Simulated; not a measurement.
# Ge (Fd-3m): equation of state

How stiff is Ge in PBE, and what volume does it want? The cell is scaled to several volumes.

All numbers are computed with an electronic-structure code; they aren't measurements. Logs are shortened: lines on timing, memory, paths and dates and some standing lists are left out, and cuts for length are marked.

### 1 Starting point

It takes space group Fd-3m (No. 227, cubic). The conventional cell has a = 5.658 Å, b = 5.658 Å, c = 5.658 Å, α = 90.00°, β = 90.00°, γ = 90.00°. Ge (site symmetry -43m) is surrounded by 4 Ge at 2.45 Å.

### 2 Single point, PBE, 21.28 Å³/atom (volume scaled by 0.94)

input.yaml

```yaml
crystal:
  lattice:
    - [0.0, 2.7711609388, 2.7711609388]
    - [2.7711609388, 0.0, 2.7711609388]
    - [2.7711609388, 2.7711609388, 0.0]
  atoms:
    - { symbol: Ge, position: [0.75, 0.75, 0.75] }
    - { symbol: Ge, position: [0.5, 0.5, 0.5] }
hamiltonian:
  xc: pbe
  pseudopotentials: { kind: paw }
kpoints:
  mp_grid: { grid: [8, 8, 8] }
scf:
  occupations: { method: fermi_dirac, width: 0.05 }
output:
  forces: true
  stress: true
  eigenvalues: true
```

Potentials or basis: built-in PAW.

The run is started by

```console
dft run input.yaml --threads 1 --pin off --max-ram 2560MiB --backend cpu --events-out ev --progress --plain --runs-dir out
```

The log of the run:

```text
Warning: RAYON_NUM_THREADS=1 ignored (pool sized by the plan → 1); use --threads N
Engine: dft, aarch64-unknown-linux-gnu
Pseudopotentials: kind: paw
Pseudopotential: Ge, paw, valence charge 14, recommended cutoff 420 eV (normal), Ge.paw
Functional definition: PBE
  parameter kappa = 0.804
  parameter beta = 0.06672455060314922
  exchange = pbe_x(kappa = kappa, mu = beta*pi^2/3)
  correlation = pbe_c(beta = beta)
Crystal: 2 atoms, lattice volume = 42.561 Å³
Basis set: ecut = 420 eV, 869 PW (Γ), exchange–correlation on 54×54×54 points (8 copies of the dense FFT grid, shifted against one another)
Bands: 18, of which v1, the nominal top of the filled ones, is band 14 counted from 1 (13 counted from 0)
Symmetry: 48 space group operations
Space group: Fd-3m (ITA 227), of the structure as read, at distance tolerance 3.5e-5 Å
k-points: 29 of 512
Non-local potential: Ge, projectors of the file, l = 0: 2, l = 1: 2, l = 2: 3, l = 3: 1
PAW form: soft (Blöchl's): semilocal exchange-correlation on the pseudo side does not see the compensation charge
PAW one-centre angular grid: Ge, 590 points (default); XC on 64 Gauss nodes
Initial density: superposition of atomic densities (neutral atoms: chi_scale 0, normalization atom), corrected by the library's trained network
Initial wavefunctions: pseudopotential atomic-orbital guess
Functional: x = pbe(κ = 0.804, μ = 0.2195149727645171), c = pbe(β = 0.06672455060314922)
SCF iter   1: F=—  HF=-8589.826487 eV  |F-HF|=—  |Δ(HF+E_count)|=         —  Δρ=8.88e-4  dr2=2.28e-4  ethr=1.77e-3  ⟨swp⟩=6.0  Hψ=2475  notcnv=0
preconditioner: auto → none  [insulator: Δε(μ)=0.378 eV  Ē_g=23.734 eV  σ=0.050 eV  W_gap=0.95  n_scr=14 (ndim 8)  ℏωp=30.1 eV  f_vac=0.053  D(μ)=0.01/eV (n_scr^D=0)  ε∞_Penn≈2.6]
SCF iter   2: F=—  HF=-8589.825945 eV  |F-HF|=—  |Δ(HF+E_count)|=   5.42e-4  Δρ=7.52e-4  dr2=9.74e-5  ethr=8.13e-7  ⟨swp⟩=2.1  Hψ=1164  notcnv=0
SCF iter   3: F=—  HF=-8589.825888 eV  |F-HF|=—  |Δ(HF+E_count)|=   5.69e-5  Δρ=3.95e-4  dr2=2.50e-5  ethr=3.48e-7  ⟨swp⟩=2.0  Hψ=821  notcnv=0
SCF iter   4: F=—  HF=-8589.825932 eV  |F-HF|=—  |Δ(HF+E_count)|=   4.36e-5  Δρ=1.76e-4  dr2=6.47e-6  ethr=8.91e-8  ⟨swp⟩=2.0  Hψ=933  notcnv=0
SCF iter   5: F=—  HF=-8589.825925 eV  |F-HF|=—  |Δ(HF+E_count)|=   7.13e-6  Δρ=7.80e-5  dr2=1.20e-6  ethr=2.31e-8  ⟨swp⟩=2.0  Hψ=832  notcnv=0
SCF iter   6: F=—  HF=-8589.825924 eV  |F-HF|=—  |Δ(HF+E_count)|=   1.30e-6  Δρ=2.39e-5  dr2=1.04e-7  ethr=4.27e-9  ⟨swp⟩=2.0  Hψ=883  notcnv=0
SCF iter   7: F=-8589.825923 eV  HF=-8589.825923 eV  |F-HF|=1.34e-8  |Δ(HF+E_count)|=   1.10e-7  Δρ=5.49e-6  dr2=5.60e-9  ethr=3.57e-10  ⟨swp⟩=4.0  Hψ=1829  notcnv=0
SCF 1 converged in 7 iterations: F = -8589.825923 eV  dr2 = 5.60e-9
SCF converged after 7 iterations
Free energy (F): -8589.825923 eV
Harris-Foulkes:  -8589.825923 eV  (|F-HF|=1.34e-8)
Internal energy: -8589.825743 eV  (E = F + TS)
E sigma→0 (E₀):  -8589.825833 eV
Entropy (-TS):   -0.000180 eV (-0.090 meV/atom)
Fermi energy:    9.602024 eV
--- Per-component energies (eV) ---
  E_band       = -277.832023
  E_kinetic    = 225.098553
  E_local      = -4851.413859  (includes V_loc(G=0)·N_el)
  E_nonlocal   = 838.189338
  E_hartree    = 2134.010675
  E_xc         = -152.180967
  E_vxc        = -130.636265  (∫ρ·V_xc dr)
  E_paw        = -4040.397604  (= ΣΔE_a)
  E_vpaw       = -627.085628  (= ΣTr[D̂ρ^β])
  E_aug_tail   = 0.000841  (compensation charges beyond the density's cutoff)
  E_ewald      = -2743.132721
  E_smearing   = -0.000180  (= −TS)
  E_closure    = 0.000000  (closes the sum)
  Σ components = -8589.825923   (vs F -8589.825923, Δ=0.00e0)
--- Forces (eV/Å), atoms counted from 1 ---
  atom   1  Ge     0.00000000    -0.00000000    -0.00000000
  atom   2  Ge     0.00000000    -0.00000000    -0.00000000
  max |Σ_I F_I| component: 1.11e-16 eV/Å
--- Stress (GPa, compression-positive) ---
        9.006119       0.000000      -0.000000
       -0.000000       9.006119      -0.000000
        0.000000      -0.000000       9.006119
  P = ⅓ Tr σ = 9.0061 GPa (90.061 kbar)
--- Band table (eV; the first three rows and the last of 29) ---
  k-point 0: bands = ["-15.4755", "-15.4755", "-15.4755", "-15.4348", "-15.4348", "-15.1873", "-15.1873", "-15.1873", "-15.1679", "-15.1679", "-3.8355", "9.4284", "9.4284", "9.4284", "10.0351", "11.9980", "11.9980", "11.9980"]
  k-point 1: bands = ["-15.4852", "-15.4852", "-15.4726", "-15.4211", "-15.4211", "-15.2001", "-15.2001", "-15.1908", "-15.1572", "-15.1572", "-3.6336", "7.1362", "9.0634", "9.0634", "10.7552", "12.4808", "12.4808", "13.1288"]
  k-point 2: bands = ["-15.4970", "-15.4970", "-15.4656", "-15.4008", "-15.4008", "-15.2156", "-15.2156", "-15.1992", "-15.1457", "-15.1457", "-3.0460", "4.6152", "8.4773", "8.4773", "10.3124", "13.1329", "13.1329", "15.4301"]
  k-point 28: bands = ["-15.5313", "-15.5313", "-15.3665", "-15.3665", "-15.3079", "-15.3079", "-15.2695", "-15.2695", "-15.1070", "-15.1070", "0.4134", "0.4134", "5.2189", "5.2189", "13.9963", "13.9963", "14.1780", "14.1780"]
```

Wall time 1.4 s (1 thread of Arm Neoverse V1, shared host); peak memory 0.29 GiB.

What came out:

```yaml
Free_energy: -8589.8259 eV
Pressure: 9.0 GPa
Band_gap_on_the_k_mesh: 0.38 eV, indirect (least direct gap 0.61 eV)
```

### 3 Single point, PBE, 21.73 Å³/atom (volume scaled by 0.96)

input.yaml: that of step 2 with these lines changed.

```diff
@@ -2,5 +2,5 @@
   lattice:
-    - [0.0, 2.7711609388, 2.7711609388]
-    - [2.7711609388, 0.0, 2.7711609388]
-    - [2.7711609388, 2.7711609388, 0.0]
+    - [0.0, 2.7906767997, 2.7906767997]
+    - [2.7906767997, 0.0, 2.7906767997]
+    - [2.7906767997, 2.7906767997, 0.0]
   atoms:
```

Potentials or basis: built-in PAW.

The run is started by

```console
dft run input.yaml --threads 1 --pin off --max-ram 2560MiB --backend cpu --events-out ev --progress --plain --runs-dir out
```

Run time: 1.4 s. Hardware: 1 thread of Arm Neoverse V1, shared host; peak memory 0.29 GiB.

The run converged. Its results:

```yaml
Free_energy: -8589.8710 eV
Pressure: 7.0 GPa
Band_gap_on_the_k_mesh: 0.31 eV, indirect (least direct gap 0.41 eV)
```

### 4 Single point, PBE, 22.19 Å³/atom (volume scaled by 0.98)

input.yaml: that of step 3 with these lines changed.

```diff
@@ -2,5 +2,5 @@
   lattice:
-    - [0.0, 2.7906767997, 2.7906767997]
-    - [2.7906767997, 0.0, 2.7906767997]
-    - [2.7906767997, 2.7906767997, 0.0]
+    - [0.0, 2.8099234548, 2.8099234548]
+    - [2.8099234548, 0.0, 2.8099234548]
+    - [2.8099234548, 2.8099234548, 0.0]
   atoms:
```

The run is started by

```console
dft run input.yaml --threads 1 --pin off --max-ram 2560MiB --backend cpu --events-out ev --progress --plain --runs-dir out
```

Run time: 1.4 s. Hardware: 1 thread of Arm Neoverse V1, shared host; peak memory 0.29 GiB.

The run converged. Its results:

```
Free energy            : -8589.9053 eV
Pressure               : 5.2 GPa
Band gap on the k mesh : 0.22 eV, direct
```

### 5 Single point, PBE, 22.64 Å³/atom

input.yaml: that of step 4 with these lines changed.

```diff
@@ -2,5 +2,5 @@
   lattice:
-    - [0.0, 2.8099234548, 2.8099234548]
-    - [2.8099234548, 0.0, 2.8099234548]
-    - [2.8099234548, 2.8099234548, 0.0]
+    - [0.0, 2.82891, 2.82891]
+    - [2.82891, 0.0, 2.82891]
+    - [2.82891, 2.82891, 0.0]
   atoms:
```

The run is started by

```console
dft run input.yaml --threads 1 --pin off --max-ram 2560MiB --backend cpu --events-out ev --progress --plain --runs-dir out
```

Run time: 1.4 s. Hardware: 1 thread of Arm Neoverse V1, shared host; peak memory 0.29 GiB.

Results (log left out):

```
Free energy            : -8589.9302 eV
Pressure               : 3.6 GPa
Band gap on the k mesh : none (metal or under the smearing width)
```

### 6 Single point, PBE, 23.09 Å³/atom (volume scaled by 1.02)

input.yaml: that of step 5 with these lines changed.

```diff
@@ -2,5 +2,5 @@
   lattice:
-    - [0.0, 2.82891, 2.82891]
-    - [2.82891, 0.0, 2.82891]
-    - [2.82891, 2.82891, 0.0]
+    - [0.0, 2.8476450493, 2.8476450493]
+    - [2.8476450493, 0.0, 2.8476450493]
+    - [2.8476450493, 2.8476450493, 0.0]
   atoms:
@@ -19 +19,5 @@
   eigenvalues: true
+  write_density: true
+  write_potential: true
+  elf: true
+  volumetric_format: npy
```

Potentials or basis: built-in PAW.

The run is started by

```console
dft run input.yaml --threads 1 --pin off --max-ram 2560MiB --backend cpu --events-out ev --progress --plain --runs-dir out
```

Run time: 1.9 s. Hardware: 1 thread of Arm Neoverse V1, shared host; peak memory 0.29 GiB.

The run converged. Its results:

- Free energy: -8589.9467 eV
- Pressure: 2.2 GPa
- Band gap on the k mesh: none (metal or under the smearing width)

### 7 Single point, PBE, 23.54 Å³/atom (volume scaled by 1.04)

input.yaml: that of step 6 with these lines changed.

```diff
@@ -2,5 +2,5 @@
   lattice:
-    - [0.0, 2.8476450493, 2.8476450493]
-    - [2.8476450493, 0.0, 2.8476450493]
-    - [2.8476450493, 2.8476450493, 0.0]
+    - [0.0, 2.8661367691, 2.8661367691]
+    - [2.8661367691, 0.0, 2.8661367691]
+    - [2.8661367691, 2.8661367691, 0.0]
   atoms:
```

The run is started by

```console
dft run input.yaml --threads 1 --pin off --max-ram 2560MiB --backend cpu --events-out ev --progress --plain --runs-dir out
```

It took 1.8 s on 1 thread of Arm Neoverse V1, shared host; peak memory 0.3 GiB.

The run converged. Its results:

```yaml
Free_energy: -8589.9556 eV
Pressure: 0.9 GPa
Band_gap_on_the_k_mesh: none (metal or under the smearing width)
```

### 8 Single point, PBE, 24.00 Å³/atom (volume scaled by 1.06)

input.yaml

```yaml
crystal:
  lattice:
    - [0.0, 2.8843929095, 2.8843929095]
    - [2.8843929095, 0.0, 2.8843929095]
    - [2.8843929095, 2.8843929095, 0.0]
  atoms:
    - { symbol: Ge, position: [0.75, 0.75, 0.75] }
    - { symbol: Ge, position: [0.5, 0.5, 0.5] }
hamiltonian:
  xc: pbe
  pseudopotentials: { kind: paw }
kpoints:
  mp_grid: { grid: [8, 8, 8] }
scf:
  occupations: { method: fermi_dirac, width: 0.05 }
output:
  forces: true
  stress: true
  eigenvalues: true
```

The run is started by

```console
dft run input.yaml --threads 1 --pin off --max-ram 2560MiB --backend cpu --events-out ev --progress --plain --runs-dir out
```

It took 1.4 s on 1 thread of Arm Neoverse V1, shared host; peak memory 0.3 GiB.

Results (log left out):

| Item | Value |
| --- | --- |
| Free energy | -8589.9576 eV |
| Pressure | -0.2 GPa |
| Band gap on the k mesh | none (metal or under the smearing width) |

### 9 Equation of state, PBE

Potentials or basis: built-in PAW.

This step only gathers the single runs of the series.

What came out:

* Equilibrium volume: 23.92 Å³/atom (rough: see the caveat)
* Bulk modulus: 58 GPa (rough)

Energy against volume, from the lowest point:
| volume (Å³/atom) | energy (meV/atom) |
| --- | --- |
| 21.281 | 65.86 |
| 21.733 | 43.32 |
| 22.186 | 26.16 |
| 22.639 | 13.73 |
| 23.092 | 5.46 |
| 23.545 | 1.01 |
| 23.997 | 0.00 |

Caveat: the minimum lies near or beyond the end of the volumes run.
